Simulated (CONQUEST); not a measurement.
GaN under changes of volume

One of the cells (11.673 Å³/atom); the others are scaled copies at fixed shape and fractional positions:

```
Ga N
1.0
     3.20804    0.00000    0.00000
     0.00000    3.20804    0.00000
     0.00000    0.00000    4.53685
Ga N
2 2
Cartesian
  0.0000 0.0000 0.0000
  1.6040 1.6040 2.2684
  0.0000 1.6040 3.4026
  1.6040 0.0000 1.1342
```

The cell is a database's computed one.

| Quantity | Value |
| --- | --- |
| Program | CONQUEST 1.3 |
| Functional | PBEsol |
| Potentials or basis | PseudoDojo NC PBEsol, DZP, grid of 36 × 36 × 48 points |
| k mesh | 8 × 8 × 6 |
| Occupations | fermi-dirac, width 0.05 eV |
| Spin | no spin polarisation |

```tsv
volume (Å³/atom)	energy over the lowest point (meV/atom)	pressure (GPa)	gap on the mesh (eV)
10.757	40.12	16.5	2.23
10.986	19.93	11.6	2.08
11.444	1.00	2.5	1.79
11.673	0.00	-1.1	1.66
11.902	3.78	-4.1	1.52
12.131	?	?	?
```

Q: What does the run at 12.131 Å³/atom give?

A: Energy over the lowest point 11.99 meV/atom; pressure -7.7 GPa; gap on the mesh 1.39 eV.

Worked out: A Birch-Murnaghan fit of order 3 (a polynomial in V^(-2/3)) to the other rows has its minimum at 11.60 Å³/atom with B0 = V·E''(V) = 172 GPa and B' = 7.4. It gives 11.36 meV/atom at 12.131 Å³/atom, against the run's 11.99, and -dE/dV = -6.5 GPa, against -7.7. A straight line through the other rows of the gap, of slope -7 eV per unit of ln V, extrapolates to 1.39 eV, against the run's 1.39.

Energies are extrapolated to zero smearing.

Caveats: the basis of atomic orbitals isn't converged, which shifts pressures, moduli and gaps; the run breaks the cell's symmetry a little (some runs).

A mesh can miss the band edges. Spin-orbit coupling on Ga is left out.

Run times: 6 timed runs behind this (PBEsol equation of state) needed 99 s to 1.9 min of wall time each (median 1.8 min), on one thread of Intel Xeon 6975P-C (Granite Rapids). Launch command: `OMP_NUM_THREADS=1 Conquest`. The hosts were shared with other jobs.
